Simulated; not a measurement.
**Ga2Pt (Fm-3m): the equilibrium volume**

At what volume is Ga2Pt (Fm-3m) free of pressure?

Program: an electronic-structure code. Level of theory: DFT PBE, scalar-relativistic, plane waves, PAW. These are calculated values, not measurements.

## (1) The system as given

The structure is cubic, space group Fm-3m (No. 225). The conventional cell has a = 5.931 Å, b = 5.931 Å, c = 5.931 Å, α = 90.00°, β = 90.00°, γ = 90.00°. Ga (site symmetry -43m) is surrounded by 4 Pt at 2.57 Å. Around Pt (site symmetry m-3m) lie 8 Ga at 2.57 Å.

As a file:

```
Ga Pt
1.0
     0.00000    2.96532    2.96532
     2.96532    0.00000    2.96532
     2.96532    2.96532    0.00000
Ga Pt
2 1
Direct
  0.25000 0.25000 0.25000
  0.75000 0.75000 0.75000
  0.00000 0.00000 0.00000
```

## (2) The first run

The input, input.yaml:

```yaml
crystal:
  lattice:
    - [0.0, 2.965319009, 2.965319009]
    - [2.965319009, 0.0, 2.965319009]
    - [2.965319009, 2.965319009, 0.0]
  atoms:
    - { symbol: Ga, position: [0.25, 0.25, 0.25] }
    - { symbol: Ga, position: [0.75, 0.75, 0.75] }
    - { symbol: Pt, position: [0.0, 0.0, 0.0] }
basis:
  ecutwfc: 420
  ecutrho_ratio: 4
kpoints:
  mp_grid: { grid: [10, 10, 10] }
hamiltonian:
  xc: pbe
scf:
  occupations: { method: gaussian, width: 0.05 }
output:
  forces: true
  stress: true
  eigenvalues: true
```

Run with:

```sh
> dft run input.yaml --threads 8 --pin off --max-ram 15360MiB --backend cpu --events-out ev --progress --plain --runs-dir out
```

Standard output, shortened:

```text
Warning: RAYON_NUM_THREADS=8 ignored (pool sized by the plan → 8); use --threads N
[...]
Pseudopotentials: kind: paw
Pseudopotential: Ga, paw, valence charge 13, recommended cutoff 420 eV (normal), Ga.paw
Pseudopotential: Pt, paw, valence charge 18, recommended cutoff 420 eV (normal), Pt.paw
Functional definition: PBE
[...]
Crystal: 3 atoms, lattice volume = 52.149 Å³
Basis set: ecut = 420 eV, 965 PW (Γ), exchange–correlation on 60×60×60 points (8 copies of the dense FFT grid, shifted against one another)
Bands: 27, of which v1, the nominal top of the filled ones, is band 22 counted from 1 (21 counted from 0)
Symmetry: 48 space group operations
Space group: Fm-3m (ITA 225), of the structure as read, at distance tolerance 3.7e-5 Å
k-points: 47 of 1000
[...]
SCF iter   1: F=—  HF=-20090.745512 eV  |F-HF|=—  |Δ(HF+E_count)|=         —  Δρ=1.51e-3  dr2=1.00e-3  ethr=1.77e-3  ⟨swp⟩=5.9  Hψ=4999  notcnv=0
[...]
SCF iter   6: F=-20090.746425 eV  HF=-20090.746425 eV  |F-HF|=2.79e-9  |Δ(HF+E_count)|=   3.88e-8  Δρ=5.39e-6  dr2=6.09e-9  ethr=1.85e-10  ⟨swp⟩=4.8  Hψ=5457  notcnv=0
[...]
SCF converged after 6 iterations
Free energy (F): -20090.746425 eV
[...]
E sigma→0 (E₀):  -20090.745837 eV
Entropy (-TS):   -0.001176 eV (-0.392 meV/atom)
Fermi energy:    13.685262 eV
[...]
--- Forces (eV/Å), atoms counted from 1 ---
  atom   1  Ga     0.00000000     0.00000000     0.00000000
  atom   2  Ga     0.00000000    -0.00000000     0.00000000
  atom   3  Pt    -0.00000000     0.00000000     0.00000000
[...]
--- Stress (GPa, compression-positive) ---
        4.843883       0.000000       0.000000
        0.000000       4.843883      -0.000000
        0.000000       0.000000       4.843883
  P = ⅓ Tr σ = 4.8439 GPa (48.439 kbar)
--- Band table (eV; the first three rows and the last of 47) ---
  k-point 0: bands = ["-85.0406", "-39.2909", "-39.2909", "-39.2909", "-1.3623", "-1.3623", "-1.2594", "-1.2594", "-1.2594", "-1.0923", "-1.0923", "-1.0923", "-0.9578", "-0.9578", "2.6118", "8.6816", "8.6816", "8.6816", "10.3790", "10.3790", "13.7676", "18.8519", "18.8519", "18.8519", [...]
[...]
```

Run time: 0.27 s. Hardware: 8 threads of AMD EPYC 9R45 (Zen 5), shared host; peak memory 0.51 GiB.

Result: volume 17.383 Å³/atom, pressure 4.84 GPa, metallic.

## (3) Next volume: 17.944 Å³/atom

Edit input.yaml of step 2 so:

```diff
@@ -2,5 +2,5 @@
   lattice:
-    - [0.0, 2.965319009, 2.965319009]
-    - [2.965319009, 0.0, 2.965319009]
-    - [2.965319009, 2.965319009, 0.0]
+    - [0.0, 2.9969006991, 2.9969006991]
+    - [2.9969006991, 0.0, 2.9969006991]
+    - [2.9969006991, 2.9969006991, 0.0]
   atoms:
```

Run with:

```sh
> dft run input.yaml --threads 8 --pin off --max-ram 15360MiB --backend cpu --events-out ev --progress --plain --runs-dir out
```

Standard output, shortened:

```text
Warning: RAYON_NUM_THREADS=8 ignored (pool sized by the plan → 8); use --threads N
[...]
[... 4 set-up lines as earlier in the session ...]
[...]
Crystal: 3 atoms, lattice volume = 53.833 Å³
Basis set: ecut = 420 eV, 1067 PW (Γ), exchange–correlation on 60×60×60 points (8 copies of the dense FFT grid, shifted against one another)
Bands: 27, of which v1, the nominal top of the filled ones, is band 22 counted from 1 (21 counted from 0)
[... 1 set-up line as earlier in the session ...]
Space group: Fm-3m (ITA 225), of the structure as read, at distance tolerance 3.8e-5 Å
k-points: 47 of 1000
[...]
SCF iter   1: F=—  HF=-20090.774558 eV  |F-HF|=—  |Δ(HF+E_count)|=         —  Δρ=1.78e-3  dr2=2.05e-3  ethr=1.77e-3  ⟨swp⟩=5.9  Hψ=4960  notcnv=0
[...]
SCF iter   6: F=-20090.775265 eV  HF=-20090.775265 eV  |F-HF|=4.32e-9  |Δ(HF+E_count)|=   9.56e-8  Δρ=2.86e-6  dr2=4.39e-9  ethr=1.88e-10  ⟨swp⟩=4.8  Hψ=4696  notcnv=0
[...]
SCF converged after 6 iterations
Free energy (F): -20090.775265 eV
[...]
E sigma→0 (E₀):  -20090.774357 eV
Entropy (-TS):   -0.001816 eV (-0.605 meV/atom)
Fermi energy:    13.109477 eV
[...]
--- Forces (eV/Å), atoms counted from 1 ---
  atom   1  Ga    -0.00000000    -0.00000000     0.00000000
  atom   2  Ga    -0.00000000    -0.00000000     0.00000000
  atom   3  Pt    -0.00000000     0.00000000    -0.00000000
[...]
--- Stress (GPa, compression-positive) ---
        0.773449       0.000000       0.000000
        0.000000       0.773449       0.000000
        0.000000      -0.000000       0.773449
  P = ⅓ Tr σ = 0.7734 GPa (7.734 kbar)
--- Band table (eV; the first three rows and the last of 47) ---
[... band rows left out ...]
[...]
```

It took 0.28 s on 8 threads of AMD EPYC 9R45 (Zen 5), shared host; peak memory 0.5 GiB.

Read off: volume 17.944 Å³/atom, pressure 0.77 GPa, no gap.

## (4) Volume 18.063 Å³/atom

Edit input.yaml of step 3 so:

```diff
@@ -2,5 +2,5 @@
   lattice:
-    - [0.0, 2.9969006991, 2.9969006991]
-    - [2.9969006991, 0.0, 2.9969006991]
-    - [2.9969006991, 2.9969006991, 0.0]
+    - [0.0, 3.0034901763, 3.0034901763]
+    - [3.0034901763, 0.0, 3.0034901763]
+    - [3.0034901763, 3.0034901763, 0.0]
   atoms:
```

Run with:

```sh
> dft run input.yaml --threads 8 --pin off --max-ram 15360MiB --backend cpu --events-out ev --progress --plain --runs-dir out
```

Standard output, shortened:

```text
Warning: RAYON_NUM_THREADS=8 ignored (pool sized by the plan → 8); use --threads N
[...]
[... 4 set-up lines as earlier in the session ...]
[...]
Crystal: 3 atoms, lattice volume = 54.189 Å³
Basis set: ecut = 420 eV, 1067 PW (Γ), exchange–correlation on 60×60×60 points (8 copies of the dense FFT grid, shifted against one another)
Bands: 27, of which v1, the nominal top of the filled ones, is band 22 counted from 1 (21 counted from 0)
[... 2 set-up lines as earlier in the session ...]
k-points: 47 of 1000
[...]
SCF iter   1: F=—  HF=-20090.775469 eV  |F-HF|=—  |Δ(HF+E_count)|=         —  Δρ=1.86e-3  dr2=2.36e-3  ethr=1.77e-3  ⟨swp⟩=5.9  Hψ=4952  notcnv=0
[...]
SCF iter   6: F=-20090.776118 eV  HF=-20090.776118 eV  |F-HF|=3.76e-9  |Δ(HF+E_count)|=   8.02e-8  Δρ=3.01e-6  dr2=4.45e-9  ethr=2.07e-10  ⟨swp⟩=4.8  Hψ=4680  notcnv=0
[...]
SCF converged after 6 iterations
Free energy (F): -20090.776118 eV
[...]
E sigma→0 (E₀):  -20090.775124 eV
Entropy (-TS):   -0.001988 eV (-0.663 meV/atom)
Fermi energy:    12.992559 eV
[...]
--- Forces (eV/Å), atoms counted from 1 ---
  atom   1  Ga    -0.00000000     0.00000000     0.00000000
  atom   2  Ga    -0.00000000     0.00000000     0.00000000
  atom   3  Pt    -0.00000000     0.00000000    -0.00000000
[...]
--- Stress (GPa, compression-positive) ---
        0.007256       0.000000      -0.000000
        0.000000       0.007256      -0.000000
       -0.000000      -0.000000       0.007256
  P = ⅓ Tr σ = 0.0073 GPa (0.073 kbar)
--- Band table (eV; the first three rows and the last of 47) ---
[... band rows left out ...]
[...]
```

Run time: 0.28 s. Hardware: 8 threads of AMD EPYC 9R45 (Zen 5), shared host; peak memory 0.51 GiB.

This gives: volume 18.063 Å³/atom, pressure 0.01 GPa, metallic.

## (5) The way to zero pressure

```
step  level      mesh  relaxed  volume (Å³/atom)  pressure (GPa)
   2    PBE  10×10×10  nothing            17.383            4.84
   3    PBE  10×10×10  nothing            17.944            0.77
   4    PBE  10×10×10  nothing            18.063            0.01
```

The cell before and after:

| cell as typed | before | after | change |
| --- | --- | --- | --- |
| a (Å) | 4.194 | 4.248 | +1.3 % |
| b (Å) | 4.194 | 4.248 | +1.3 % |
| c (Å) | 4.194 | 4.248 | +1.3 % |
| volume (Å³/atom) | 17.383 | 18.063 | +3.9 % |
| shortest distance (Å) | 2.568 | 2.601 | +1.3 % |
| space group | Fm-3m | Fm-3m | same |

## (6) Summary of results

```
         quantity                                                                      value
           volume                                                             18.063 Å³/atom
         pressure                                                                   0.01 GPa
conventional cell  a = 6.007 Å, b = 6.007 Å, c = 6.007 Å, α = 90.00°, β = 90.00°, γ = 90.00°
  gap on the mesh                                                               none (metal)
```

What this shows: Over the 3 runs shown the cell moved from 17.38 to 18.06 Å³/atom, a change of +3.9 %, where the pressure is zero within 0.01 GPa. Spin–orbit coupling is left out, though the cell holds Pt; in elements this heavy it can shift levels and gaps by tenths of an eV.
